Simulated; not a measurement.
All numbers below come from an electronic-structure code, DFT PBE, scalar-relativistic, plane waves, PAW. Settings: cutoff 420 eV, Γ-centred meshes spaced at most about 0.3 Å⁻¹ (2π included), Gaussian smearing. No spin polarisation.

These are static total energies at zero pressure.

Two forms of BiBr₃ were relaxed alike.

A.

```
CELL_PARAMETERS angstrom
11.08079 0.00000 0.00000
-5.54039 9.59624 0.00000
0.00000 0.00000 3.87362
ATOMIC_POSITIONS crystal
Bi 0.33333 0.66667 0.25000
Bi 0.66667 0.33333 0.75000
Br 0.78063 0.56125 0.25000
Br 0.21937 0.78063 0.75000
Br 0.43875 0.21937 0.25000
Br 0.21937 0.43875 0.75000
Br 0.78063 0.21937 0.25000
Br 0.56125 0.78063 0.75000
```

B.

```
CELL_PARAMETERS angstrom
7.58350 0.00000 0.00000
-3.79175 6.56750 0.00000
0.00000 0.00000 3.87795
ATOMIC_POSITIONS crystal
Bi 0.00000 0.00000 0.71527
Br 0.28887 0.00000 0.24454
Br 0.00000 0.28887 0.24454
Br 0.71113 0.71113 0.24454
```

Task: Which is lower in energy, and by how much?

Result: They are level within the accuracy (under 1 meV/atom apart). A has space group P6_3/mmc (No. 194), 51.5 Å³/atom and a gap of 2.98 eV on its mesh; B has space group P31m (No. 157), 48.3 Å³/atom and a gap of 3.11 eV. In A, Bi has 6 Br at 2.92 Å; Br is surrounded by 2 Bi at 2.92 Å. In B, around Bi lie 6 Br at 2.85–3.00 Å; Br has 2 Bi at 2.85–3.00 Å. Both come from invented guesses. The lowest form computed isn't among them: it has space group C2/m (No. 12), 43.4 Å³/atom, is reached from a cell as deposited in COD and lies 69 meV/atom below the best shown.

No dispersion correction is applied, so the spacing and binding between layers, chains or molecules are poorly described (P6_3/mmc, P31m), and this can change margins and order among such cells. Spin–orbit coupling, which can matter for Bi, is left out. Kohn–Sham gaps at this level usually fall short of measured ones. The missing spin–orbit coupling can work the other way here. Cells relaxed within their symmetry can be saddle points. Some structure types and database cells were kept out of the candidates from the start, so a known form may be missing.
